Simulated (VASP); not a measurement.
Write the native input for VASP 6.6.1 that does the following.

```yaml
Task: band structure
Functional: PBE
Potentials_or_basis: VASP PAW PBE potentials, release 64 (Ca_sv, Ti_sv, F_h)
Cutoff: 900 eV
k_mesh: 5 × 5 × 5
Occupations: fermi-dirac, width 0.05 eV
Spin: no spin polarisation
Further_INCAR_settings: ALGO = Normal; EDIFF = 1e-07
```

The structure of CaTiF6 lies in POSCAR:

```
CaTiF6
1.0
    2.8854994400      1.6659438800      4.7120000000
   -2.8854994400      1.6659438800      4.7120000000
    0.0000000000     -3.3318877500      4.7120000000
Ca Ti F
1 1 6
Direct
    0.6052684800      0.5669059600      0.4892389800
    0.9959893500      0.0741685600      0.9260867300
    0.2007634400      0.6826540900      0.2057328700
    0.1487143900      0.2585291800      0.8380427600
    0.7898063500      0.1738104900      0.2175553500
    0.8350274100      0.3132174700      0.7158643600
    0.1862624600      0.6828931000      0.8347162000
    0.7381681300      0.7478211600      0.2727627400
```

The cell isn't the ideal one: all atoms moved at random, sigma 0.4 Å a component.

The input as run:

INCAR

```
PREC = Accurate
ENCUT = 900
EDIFF = 1E-7
ISMEAR = -1
SIGMA = 0.05
LREAL = False
LASPH = True
NELM = 60
ALGO = Normal
ISIF = 2
LWAVE = False
LCHARG = False
LMAXMIX = 4
GGA = PE
```

KPOINTS

```
Automatic mesh
0
Gamma
  5 5 5
```

KPOINTS_OPT

```
path GXWKGLUWLK,UX
15
line-mode
reciprocal
 0.0000000000  0.0000000000  0.0000000000  G
 0.5000000000  0.0000000000  0.5000000000  X

 0.5000000000  0.0000000000  0.5000000000  X
 0.5000000000  0.2500000000  0.7500000000  W

 0.5000000000  0.2500000000  0.7500000000  W
 0.3750000000  0.3750000000  0.7500000000  K

 0.3750000000  0.3750000000  0.7500000000  K
 0.0000000000  0.0000000000  0.0000000000  G

 0.0000000000  0.0000000000  0.0000000000  G
 0.5000000000  0.5000000000  0.5000000000  L

 0.5000000000  0.5000000000  0.5000000000  L
 0.6250000000  0.2500000000  0.6250000000  U

 0.6250000000  0.2500000000  0.6250000000  U
 0.5000000000  0.2500000000  0.7500000000  W

 0.5000000000  0.2500000000  0.7500000000  W
 0.5000000000  0.5000000000  0.5000000000  L

 0.5000000000  0.5000000000  0.5000000000  L
 0.3750000000  0.3750000000  0.7500000000  K

 0.6250000000  0.2500000000  0.6250000000  U
 0.5000000000  0.0000000000  0.5000000000  X
```

Potentials or basis: VASP PAW PBE potentials, release 64 (Ca_sv, Ti_sv, F_h).

Launch:

```bash
$ cat potpaw_PBE.64/Ca_sv/POTCAR potpaw_PBE.64/Ti_sv/POTCAR potpaw_PBE.64/F_h/POTCAR > POTCAR
$ mpirun -np 1 vasp_std > vasp.out
```

It gave:

The pressure is 56.5 GPa and the largest force is 54.307 eV/Å. The band gap on the k mesh is 2.70 eV, indirect (least direct gap 2.71 eV) and the band gap along the path is 2.71 eV, direct.

Caveat: the cutoff is under 1.25 times the usual one of these potentials, so pressure, stress and relaxed cells hold a basis-set (Pulay) error; the pressure on the cell as given is tens of GPa; forces of over 1 eV/Å show positions far from the minimum, so gaps and moduli don't describe the material at rest.

Wall time 71 min on 1 thread of Intel(R) Xeon(R) Platinum 8175M CPU @ 2.50GHz (Skylake/Cascade Lake), on a shared host, peak memory 1.1 GiB.
